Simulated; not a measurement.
The cell is COD entry 1010056, as deposited and not checked against the literature; nothing was relaxed. It differs from other determinations.

An input for NiI$_{2}$ and the output that it gave: DFT, PBE, all-electron LAPW, scalar-relativistic.

```yaml
crystal:
  lattice:
    - [1.9475002278, 1.1243897808, 6.54333]
    - [-1.9475002278, 1.1243897808, 6.54333]
    - [0.0, -2.2487795616, 6.54333]
  atoms:
    - { symbol: Ni, position: [0.0, 0.0, 0.0], spin: 1.5 }
    - { symbol: I, position: [0.25, 0.25, 0.25] }
    - { symbol: I, position: [0.75, 0.75, 0.75] }
magnetization:
  spin_polarized: true
kpoints:
  mp_grid: { grid: [10, 10, 10] }
  band_path:
    path:
      - [0.0, 0.0, 0.0]
      - [0.5, 0.5, 0.5]
      - [0.8136479048, 0.1863520952, 0.5]
      - [0.5, -0.1863520952, 0.1863520952]
      - [0.5, 0.0, 0.0]
      - [0.0, 0.0, 0.0]
      - [0.3431760476, -0.3431760476, 0.0]
      - [0.6568239524, 0.0, 0.3431760476]
      - [0.5, 0.0, 0.5]
    npoints: 8
scf:
  occupations: { method: fermi_dirac, width: 0.03 }
hamiltonian:
  xc: pbe
  pseudopotentials: { kind: all_electron, lapw: { basis_error: 0.001 } }
output:
  forces: true
  stress: true
  eigenvalues: true
  populations: true
  dos: { projected: true, de: 0.2, e_range: [-14, 8] }
```

The log:

```
Ni: projections on atomic orbitals take those of the free atom 1s2 2s2 2p6 3s2 3p6 3d8 4s2, of charge +0.00 (hamiltonian.pseudopotentials.projection_atoms)
I: projections on atomic orbitals take those of the free atom 1s2 2s2 2p6 3s2 3p6 3d10 4s2 4p6 4d10 5s2 5p5, of charge +0.00 (hamiltonian.pseudopotentials.projection_atoms)
LAPW: plane waves up to 7.980 Å⁻¹, error target 1.0e-3 eV per atom; small_component_spin mean_spin; Ni in spheres of 1.380 Å, 18 of its electrons in bands, Dirac shells []; I in spheres of 1.401 Å, 25 of its electrons in bands, Dirac shells []
Engine: dft
Pseudopotentials: kind: all_electron
Pseudopotential: Ni, LAPW, valence charge 18, Koelling and Harmon's equation, gaussian nucleus
Pseudopotential: I, LAPW, valence charge 25, Koelling and Harmon's equation, gaussian nucleus
Functional definition: PBE
  parameter kappa = 0.804
  parameter beta = 0.06672455060314922
  exchange = pbe_x(kappa = kappa, mu = beta*pi^2/3)
  correlation = pbe_c(beta = beta)
Crystal: 3 atoms, lattice volume = 85.970 Å³
Basis set: ecut = 242.59914023047813 eV, 713 PW (Γ), FFT grids on a1−a3, a2−a3, a3, exchange–correlation at level 2
Bands: 42, of which v1, the nominal top of the filled ones, is band 34 counted from 1 (33 counted from 0)
Symmetry: 12 space group operations
Space group: R-3m (ITA 166), of the structure as read, at distance tolerance 4.4e-5 Å
Magnetic group: BNS 166.97 (UNI 1327), of the structure as read, at distance tolerance 4.4e-5 Å
k-points: 116 of 1000
Non-local potential: Ni, projectors of the file, none
Non-local potential: I, projectors of the file, none
Initial density: superposition of atomic densities (chi_scale 0.1, normalization cell, long waves kept (reshape's long-wave potential 0.17 eV rms))
Starting moments: Σ|m| = 1.5 μB on 1 of 3 sites
Initial wavefunctions: plane waves of lowest kinetic energy (no species holds an atomic orbital)
Functional: x = pbe(κ = 0.804, μ = 0.2195149727645171), c = pbe(β = 0.06672455060314922)
iter 1 solved again at ethr=1.78e-3 eV; its pass at ethr=1.00e-1 eV (dr2=1.21e0 eV) is discarded
SCF iter   1: F=—  HF=-428666.162848 eV  |F-HF|=—  |Δ(HF+E_count)|=         —  Δρ=1.88e-2 (↑4.19e-3 ↓1.88e-2)  dr2=1.21e0  dr2_m=7.51e-2  M=1.350 μB ∫|m|=1.355 μB  β_m=0.30  ethr=1.78e-3  ⟨swp⟩=2.0  Hψ=62401  notcnv=0
Mixer restart at iter 1: flushing history
preconditioner: auto → Kerker (q_TF=auto, 2.624 Å⁻¹)  [metal: Δε(μ)=0.002 eV  Ē_g=9.932 eV  σ=0.030 eV  W_gap=0.02  n_scr=28 (ndim 8)  ℏωp=19.6 eV  f_vac=0.101  D(μ)=4.06/eV (n_scr^D=36)]
spin=Collinear: Kerker preconditioning applied to the charge; magnetization (m = ρ↑ − ρ↓) channel mixes plain (no charge-response kernel on spin).
SCF iter   2: F=—  HF=-428666.827651 eV  |F-HF|=—  |Δ(HF+E_count)|=   6.65e-1  Δρ=5.77e-3 (↑5.77e-3 ↓5.61e-3)  dr2=1.31e-1  dr2_m=1.37e-2  M=1.906 μB ∫|m|=1.919 μB  β_m=0.28  ethr=1.78e-3  ⟨swp⟩=2.2  Hψ=29969  notcnv=0
SCF iter   3: F=—  HF=-428666.942654 eV  |F-HF|=—  |Δ(HF+E_count)|=         —  Δρ=5.07e-3 (↑5.07e-3 ↓4.82e-3)  dr2=1.24e-1  dr2_m=1.07e-2  M=1.989 μB ∫|m|=2.008 μB  β_m=1.00  ethr=1.92e-4  ⟨swp⟩=2.3  Hψ=30014  notcnv=0
Mixer restart at iter 3: flushing history
SCF iter   4: F=—  HF=-428666.911888 eV  |F-HF|=—  |Δ(HF+E_count)|=   3.08e-2  Δρ=6.88e-3 (↑1.52e-3 ↓6.88e-3)  dr2=2.48e-1  dr2_m=7.22e-3  M=1.926 μB ∫|m|=1.976 μB  β_m=0.28  ethr=7.35e-5  ⟨swp⟩=3.0  Hψ=31625  notcnv=0
SCF iter   5: F=—  HF=-428666.873851 eV  |F-HF|=—  |Δ(HF+E_count)|=   3.80e-2  Δρ=1.80e-3 (↑1.36e-3 ↓1.80e-3)  dr2=4.53e-2  dr2_m=2.54e-4  M=1.982 μB ∫|m|=2.036 μB  β_m=0.26  ethr=7.35e-5  ⟨swp⟩=3.0  Hψ=30947  notcnv=0
SCF iter   6: F=—  HF=-428666.874618 eV  |F-HF|=—  |Δ(HF+E_count)|=         —  Δρ=2.21e-3 (↑1.21e-3 ↓2.21e-3)  dr2=5.72e-2  dr2_m=5.26e-4  M=1.973 μB ∫|m|=2.029 μB  β_m=0.50  ethr=6.66e-5  ⟨swp⟩=2.0  Hψ=27731  notcnv=0
the basis was enlarged: its passes take 961.5 KiB over the memory plan, 2 of 2 planned eigensolver slots
SCF iter   7: F=—  HF=-428666.868996 eV  |F-HF|=—  |Δ(HF+E_count)|=   5.62e-3  Δρ=8.80e-4 (↑8.23e-4 ↓8.80e-4)  dr2=1.66e-2  dr2_m=9.26e-6  M=1.983 μB ∫|m|=2.045 μB  β_m=0.57  ethr=6.66e-5  ⟨swp⟩=2.0  Hψ=29253  notcnv=0
SCF iter   8: F=—  HF=-428666.867270 eV  |F-HF|=—  |Δ(HF+E_count)|=   1.73e-3  Δρ=5.39e-4 (↑5.24e-4 ↓5.39e-4)  dr2=5.15e-3  dr2_m=2.15e-5  M=1.985 μB ∫|m|=2.050 μB  β_m=0.79  ethr=2.44e-5  ⟨swp⟩=2.0  Hψ=28247  notcnv=0
iter 9 solved again at ethr=5.22e-7 eV; its pass at ethr=7.58e-6 eV (dr2=3.55e-4 eV) is discarded
SCF iter   9: F=—  HF=-428666.867571 eV  |F-HF|=—  |Δ(HF+E_count)|=   3.01e-4  Δρ=1.70e-4 (↑1.63e-4 ↓1.70e-4)  dr2=3.55e-4  dr2_m=3.09e-7  M=1.985 μB ∫|m|=2.051 μB  β_m=0.89  ethr=5.22e-7  ⟨swp⟩=2.0  Hψ=49270  notcnv=0
SCF iter  10: F=—  HF=-428666.867764 eV  |F-HF|=—  |Δ(HF+E_count)|=   1.93e-4  Δρ=8.19e-5 (↑8.19e-5 ↓8.00e-5)  dr2=4.81e-5  dr2_m=1.55e-8  M=1.985 μB ∫|m|=2.051 μB  β_m=0.95  ethr=5.22e-7  ⟨swp⟩=3.0  Hψ=28783  notcnv=0
SCF iter  11: F=—  HF=-428666.867829 eV  |F-HF|=—  |Δ(HF+E_count)|=   6.58e-5  Δρ=3.17e-5 (↑3.17e-5 ↓3.12e-5)  dr2=7.03e-6  dr2_m=5.97e-9  M=1.986 μB ∫|m|=2.051 μB  β_m=0.82  ethr=7.07e-8  ⟨swp⟩=3.0  Hψ=29361  notcnv=0
SCF iter  12: F=—  HF=-428666.867833 eV  |F-HF|=—  |Δ(HF+E_count)|=   3.38e-6  Δρ=1.36e-5 (↑1.09e-5 ↓1.36e-5)  dr2=6.60e-7  dr2_m=9.68e-9  M=1.986 μB ∫|m|=2.051 μB  β_m=0.86  ethr=1.03e-8  ⟨swp⟩=3.0  Hψ=29770  notcnv=0
SCF iter  13: F=—  HF=-428666.867834 eV  |F-HF|=—  |Δ(HF+E_count)|=   1.15e-6  Δρ=7.57e-6 (↑6.36e-6 ↓7.57e-6)  dr2=2.11e-7  dr2_m=8.66e-9  M=1.986 μB ∫|m|=2.051 μB  β_m=0.93  ethr=9.71e-10  ⟨swp⟩=3.0  Hψ=29031  notcnv=0
SCF iter  14: F=—  HF=-428666.867834 eV  |F-HF|=—  |Δ(HF+E_count)|=   4.07e-7  Δρ=3.49e-6 (↑3.49e-6 ↓3.48e-6)  dr2=7.24e-8  dr2_m=6.78e-10  M=1.986 μB ∫|m|=2.051 μB  β_m=0.76  ethr=3.11e-10  ⟨swp⟩=3.0  Hψ=29501  notcnv=0
SCF iter  15: F=-428666.867834 eV  HF=-428666.867834 eV  |F-HF|=2.83e-8  |Δ(HF+E_count)|=   5.94e-8  Δρ=2.31e-6 (↑1.31e-6 ↓2.31e-6)  dr2=2.58e-8  dr2_m=5.97e-10  M=1.986 μB ∫|m|=2.051 μB  ethr=1.07e-10  ⟨swp⟩=3.0  Hψ=29489  notcnv=0
SCF 1 converged in 15 iterations: F = -428666.867834 eV  dr2 = 2.58e-8
NSCF: frozen V_eff on 65 k-points
SCF converged after 15 iterations
Magnetization: 1.9857 μB (34.9929 up, 33.0071 down)
Absolute magnetization: 2.0512 μB (∫|ρ↑−ρ↓|)
Spin contamination: 0.0045 ħ² per cell (⟨S²⟩ above its minimum at these occupations)
Per-site moments (μB) at R_I (Å): [(1.2829682877226745, 1.3800038663358039), (0.2672534620765816, 1.400815662889074), (0.2672534620765816, 1.400815662889074)]
Free energy (F): -428666.867834 eV
Harris-Foulkes:  -428666.867834 eV  (|F-HF|=2.83e-8)
Internal energy: -428666.866633 eV  (E = F + TS)
E sigma→0 (E₀):  -428666.867233 eV
Entropy (-TS):   -0.001202 eV (-0.401 meV/atom)
Fermi energy:    10.023871 eV
--- Per-component energies (eV) ---
  E_band       = -3073.988389
  E_kinetic    = 451932.531028
  E_xc         = -11611.513543
  E_electrostatic = -868987.884118  (all electrons and nuclei)
  E_smearing   = -0.001202  (= −TS)
  E_closure    = 0.000000  (closes the sum)
  E_atoms      = -428656.512948  (free atoms, spherical and without spin; not in F)
  Σ components = -428666.867834   (vs F -428666.867834, Δ=0.00e0)
  Basis errors (estimates in eV, not in F): energy 4.9e-4 per atom: plane waves 4.3e-4 (2.3e-4 summed), levels above the bands 2.9e-128, relativity 3.8e-8, radial functions 6.0e-5, core shells 2.0e-9; eigenvalues (radial functions only) 1.4e-6; not estimated: angular momenta, meshes, grids; target (lapw.basis_error) 1.0e-3; muffin-tin radii Ni 1.380 Å, I 1.401 Å
--- Forces (eV/Å), atoms counted from 1 ---
  atom   1  Ni     0.00000000     0.00000000    -0.00000000
  atom   2  I      0.00000000    -0.00000000     0.80476133
  atom   3  I      0.00000000     0.00000000    -0.80476133
  max |Σ_I F_I| component: 2.22e-16 eV/Å
--- Stress (GPa, compression-positive) ---
        0.635780       0.000000       0.000000
        0.000000       0.635780      -0.000000
        0.000000      -0.000000      -1.844304
  P = ⅓ Tr σ = -0.1909 GPa (-1.909 kbar)
--- Band table (eV; the first three rows and the last of 232) ---
  k-point 0 ↑: bands = ["-165.1888", "-165.1888", "-112.1828", "-112.1828", "-112.1828", "-112.1828", "-112.1766", "-112.1766", "-94.0928", "-54.5603", "-54.4419", "-54.4419", "-34.9863", "-34.9863", "-34.9862", "-34.9862", "-34.9799", "-34.9799", "-34.9793", "-34.9787", "-34.9787", "-34.9786", "-3.7146", "-2.7317", "4.6038", "6.4698", "6.4698", "7.8156", "7.8156", "7.9738", "9.1427", "9.3159", "9.3159", "9.8513", "9.8513", "13.4438", "14.4788", "16.3568", "16.3568", "18.1481", "18.5662", "18.5662"]
  k-point 1 ↑: bands = ["-165.1888", "-165.1888", "-112.1829", "-112.1829", "-112.1828", "-112.1828", "-112.1766", "-112.1766", "-94.0928", "-54.5603", "-54.4420", "-54.4420", "-34.9863", "-34.9862", "-34.9861", "-34.9860", "-34.9800", "-34.9799", "-34.9791", "-34.9788", "-34.9787", "-34.9785", "-3.6375", "-2.6941", "4.7168", "6.4095", "6.4703", "7.7092", "7.7921", "7.9376", "8.8215", "9.0042", "9.2344", "9.5759", "9.7574", "13.9222", "14.9691", "15.9467", "16.6254", "17.8584", "18.4000", "18.7665"]
  k-point 2 ↑: bands = ["-165.1888", "-165.1888", "-112.1829", "-112.1829", "-112.1829", "-112.1828", "-112.1766", "-112.1766", "-94.0928", "-54.5603", "-54.4421", "-54.4420", "-34.9862", "-34.9862", "-34.9855", "-34.9855", "-34.9800", "-34.9799", "-34.9791", "-34.9789", "-34.9788", "-34.9783", "-3.4197", "-2.5961", "5.0338", "6.2443", "6.4661", "7.0467", "7.7456", "7.8668", "8.2070", "8.4187", "8.9856", "9.4060", "9.5828", "14.2107", "15.3086", "16.5314", "17.1453", "17.2266", "18.1002", "19.1870"]
  k-point 115 ↓: bands = ["-165.1598", "-165.1598", "-112.1526", "-112.1526", "-112.1526", "-112.1526", "-112.1475", "-112.1475", "-92.4830", "-52.9369", "-52.8998", "-52.8998", "-34.9386", "-34.9386", "-34.9385", "-34.9385", "-34.9336", "-34.9336", "-34.9334", "-34.9334", "-34.9319", "-34.9318", "-3.2045", "-2.8864", "6.0450", "7.2433", "7.8239", "7.8239", "8.6905", "8.6905", "8.7564", "9.3544", "9.3544", "11.0227", "11.0227", "14.8994", "15.0918", "16.7897", "16.7897", "17.9043", "18.7717", "19.0305"]
--- Löwdin populations: 3 sites ---
  site symbol       q [e]    m [muB]
     0     Ni     27.3151     1.2535
     1      I     53.2281     0.3710
     2      I     53.2281     0.3710
  spilling = 0.001707 (of n_electrons = 134.000000)
```

The magnetic state is the one reached from the start moments; no search over orders was made, so it needn't be the ground state.

Timing: the run behind this (3 atoms in its input) needed 2 min of wall time on one thread (processor not recorded). The program was a development build.
